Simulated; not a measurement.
Runs of the program on HgTe. It takes space group Fm-3m (No. 225, cubic). Conventional cell: a = 6.360 Å, b = 6.360 Å, c = 6.360 Å, α = 90.00°, β = 90.00°, γ = 90.00°. Hg (site symmetry m-3m) is surrounded by 6 Te at 3.18 Å. Te (site symmetry m-3m) is surrounded by 6 Hg at 3.18 Å. Measurements of this composition are mostly on another form, of space group No. 216.

| task | level | potentials or basis | spin | cell | k mesh | cutoff (eV) | smearing | atoms under strain | other keys | mesh quality | gap on the mesh (eV) | pressure (GPa) | moment (μB) |
| --- | --- | --- | --- | --- | --- | --- | --- | --- | --- | --- | --- | --- | --- |
| projected density of states | LDA+D3(BJ) | built-in PAW | SOC, no magnetisation | volume scaled by 0.88 | 4 × 4 × 4 | 800 | fermi-dirac 0.025 eV | - | hamiltonian.xc = lda; basis.ecutwfc = 800 eV | coarse | none | (a) | - |
| single point | BLYP+D3(BJ) | built-in PAW large core | collinear, random start | as given | 7 × 7 × 7 | 420 | gaussian 0.1 eV | - | basis.ecutrho_ratio = 4 | not flagged | none | -5.1 | 0.00 |
| electrostatic potential | LDA | built-in PAW | non-collinear, ferromagnetic start, SOC | atoms moved at random, drawn with an rms of 0.15 Å | 6 × 6 × 6 | 420 | gaussian 0.1 eV | - | - | not flagged | none | -7.3 | 0.00 |
| single point | PBE | SPMS NC | off | as given | 7 × 7 × 7 | 680 | fermi-dirac 0.05 eV | - | - | not flagged | none | -3.8 | - |
| electric field gradients | r2SCAN50+D3(BJ)-ATM | built-in PAW | off | as given | 4 × 4 × 4 | 500 | methfessel-paxton 0.1 eV | - | - | coarse | none | -7.2 | - |
| density of states | r2SCAN+rVV10 | built-in PAW polarizable | off | as given | 7 × 7 × 7 | 500 | methfessel-paxton 0.05 eV | - | - | not flagged | none | (b) | - |
| atomic charges | revPBE0 | PseudoDojo standard (LDA files) | off | as given | 4 × 4 × 4 | 1120 | cold 0.05 eV | - | - | coarse | none | -3.9 | - |
| elastic constants | BPBE+D4 | PseudoDojo stringent (PBE files) | collinear, ferromagnetic start | as given | 5 × 5 × 5 | 1450 | fermi-dirac 0.025 eV | relaxed | - | not flagged | none | -7.8 | 0.00 |

Question: Estimate the missing entries.

Answer: (a) -5.5; (b) -6.0.

Caveats: some runs use coarse meshes; pairwise dispersion overbinds metals, which lowers pressure and volume (some runs); the PAW data sets come from PBE, with cores solved anew for the run's functional, which leaves a small shift of forces and pressure (some runs); the thresholds are loose for stress (some runs); the dispersion damping was fitted for another functional or another form of the correction (some runs); the starting moments weren't kept (some runs); the potentials were made for another functional, which shifts forces and pressure (some runs); this set keeps more shells in the core, which shifts pressures and gaps (some runs).

A k mesh can miss the band edges, and rows without SOC leave out spin-orbit coupling on Hg, Te.

A gap of «none» marks a metal or a gap under the smearing width.

The runs don't all hold the same shells in valence.

Cost: 8 timed runs behind this (inputs of 2 atoms) took 2.9 s to 5.7 min of wall time each (median 35 s), on one thread of Arm Neoverse V1. Among them: PBE single point, 2.9 s; BLYP+D3(BJ) single point, 4.1 s; BPBE+D4 elastic-constant run, 78 s. Launch command: `dft run input.yaml --threads 1 --pin off --max-ram 2560MiB --backend cpu --events-out ev --progress --plain --runs-dir out`. The times give a sense of scale, and aren't a controlled comparison. The hosts were shared with other jobs. The program was a development build.
